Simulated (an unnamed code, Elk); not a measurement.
**Bands of RbBr**

```
Rb Br
1.0
     0.00000    3.42750    3.42750
     3.42750    0.00000    3.42750
     3.42750    3.42750    0.00000
Rb Br
1 1
Direct
  0.00000 0.00000 0.00000
  0.50000 0.50000 0.50000
```

Atoms are numbered in the order listed.

The cell is COD entry 1010048, as deposited and not checked against the literature; nothing was relaxed. It is an old determination, and later ones may differ.

These are results of DFT, PBE, all-electron APW+lo, Dirac cores, scalar-relativistic bands (Elk 11.2.3 with local patches), not measurements.

Settings: a Γ-centred 7×7×7 k mesh, Fermi–Dirac smearing of 0.0136 eV, R·Kmax = 8 on the mean sphere radius, lmax = 10, no spin polarisation; local orbitals for empty d or f shells were added to the species files; the unnamed code's LAPW agrees with Elk's plain run of this crystal within 0.15 eV in the gap (where the two part, Elk's levels and gaps are left out).

Points in fractions of the reciprocal vectors of this cell: Γ (0, 0, 0), X (0.5, 0, 0.5), U (0.625, 0.25, 0.625), K (0.375, 0.375, 0.75), L (0.5, 0.5, 0.5), W (0.5, 0.25, 0.75). The path runs Γ–X–U–K–Γ–L–W–X. Energies are in eV from the top of the valence band; (×n) counts levels within 4 meV of each other, which need not be degenerate by symmetry.

Question: Is there a gap, and where are the band edges?

Answer: 4.38 eV, direct at Γ.

Question: List the levels between -5 and 5 eV at the symmetry points.

Answer: 
Γ: 0.00 (×3), 4.38
X: -0.47, -0.16 (×2)
U: -0.49, -0.41, -0.26
K: -0.49, -0.41, -0.26
L: -0.98, -0.35 (×2)
W: -0.49, -0.34 (×2)

Question: What is the character of the state at the top of the valence band on the path?

Answer: Br p 70 % inside the spheres, with 29 % between them (or in higher l).

Question: What is the character of the state at the bottom of the conduction band on the path?

Answer: Br s 8 %, Rb s 8 % inside the spheres, with 84 % between them (or in higher l).

Kohn–Sham gaps of semilocal functionals usually fall short of measured ones.

Wall-clock times with 2 atoms in the input: unnamed code, 5.3 s on one thread (processor not recorded). The times give a sense of scale. Some hosts were shared, so the times are rough. The unnamed code was a development build.
